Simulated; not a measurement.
CaMn2As2

Method: PBE with spin–orbit coupling; two-component spinors; PAW, 420 eV, Γ-centred 8×8×4 mesh, 0.05 eV Gaussian smearing; PAW files: the program's generated set soft_2.

```xyz
5
Lattice="3.9827 0.0000 0.0000 -1.9913 3.4491 0.0000 0.0000 0.0000 6.9963" Properties=species:S:1:pos:R:3 pbc="T T T"
As    1.9913    1.1497    5.0981
As    0.0000    2.2994    1.8982
Ca    0.0000    0.0000    0.0000
Mn    0.0000    2.2994    4.3034
Mn    1.9913    1.1497    2.6929
```

The chain of runs began from a structure of the Materials Project database, expanded in volume; all values here are this work's own. Such entries can be computed or ordered models and not known phases.

Magnetic state: ferromagnetic, site spin moments Mn 2.40 μB, along [001] (Cartesian), which lowers the symmetry.

The run above is the reference. The same cell was run again with other input settings; several of them aren't fit for production, so the rows show the settings' effect and aren't properties of the material.

| keys changed | outcome | ΔE (meV/atom) | P (GPa) | gap on the mesh (eV) | cell moment (μB) | largest force component (eV/Å) | SCF iterations | rough core-seconds | new warnings |
| --- | --- | --- | --- | --- | --- | --- | --- | --- | --- |
| none (reference) | converged | 0.0 | 0.0 | metal | 5.10 | 0.003 | – | – | – |
| hamiltonian.dispersion: "d3bjatm" | converged | – | -2.7 | metal | 5.10 | 0.012 | 17 | 70 | – |
| crystal.symmetry: {"detect": false}; basis.ecutwfc: 420 → "200 eV" | converged | 5673.8 | 7.9 | metal | 6.12 | 1.309 | 16 | 150 | cutoff below recommended |
| basis.ecutwfc: 420 → "14.7 Ry"; hamiltonian.dispersion: "d4"; kpoints.mp_grid.grid: [8, 8, 4] → [12, 12, 6] | converged | – | 5.6 | metal | 6.01 | 1.314 | 15 | 60 | cutoff below recommended |
| hamiltonian.xc: "pbe" → "pbesol"; basis.ecutwfc: 420 → "600 eV" | converged | – | -4.1 | metal | 5.05 | 0.255 | 17 | 120 | – |
| hamiltonian.xc: "pbe" → "rpbe" | converged | – | 3.0 | metal | 5.20 | 0.148 | 17 | 90 | – |

ΔE is the energy with the smearing extrapolated to zero. It is left out where the change alters the Hamiltonian or the spin treatment. The varied runs start from atomic densities (corrected by the program's trained start where that serves), with the default search for lower states unless a row changes it, while the reference went on from a saved state, so a magnet may end in another state whatever the setting.

(1) What happens with these changes: scf.eigensolver.kind: "davidson"; hamiltonian.dispersion: "d3bj"?

(2) What happens with these changes: scf.occupations.method: "gaussian" → "cold"; scf.occupations.width: 0.05 → 0.005; scf.initial_density.chi_scale: 0.3?

Answers:

(1) outcome converged, P (GPa) -3.1, gap on the mesh (eV) metal, cell moment (μB) 5.10, largest force component (eV/Å) 0.011, SCF iterations 18, rough core-seconds 140.

(2) outcome converged, ΔE (meV/atom) 0.0, P (GPa) 0.1, gap on the mesh (eV) metal, cell moment (μB) 5.13, largest force component (eV/Å) 0.024, SCF iterations 15, rough core-seconds 100.

In «basis.ecutwfc: 420 → "14.7 Ry"; hamiltonian.dispersion: "d4"; kpoints.mp_grid.grid: [8, 8, 4] → [12, 12, 6]» the pressure rises though a dispersion correction pulls inward, so the other changes outweigh it.

The pair part of a dispersion correction pulls inward (a three-body part mostly pushes out), and in metals and ionic crystals with large ions it often overbinds.

2 further runs (cut off, refused for memory, with changed atoms or starts, or in doubt) are left out.

Of the reference: Site moments are of spin, integrated over Gaussian weights of 0.5 Å, which gives about a tenth less on f atoms than spheres do. Only parallel moments were tried, so the real magnetic order may be another.

Hardware for the timed runs behind this: 4 threads of Intel Xeon 6975P-C (Granite Rapids). The hosts were shared, and the program was a development build.
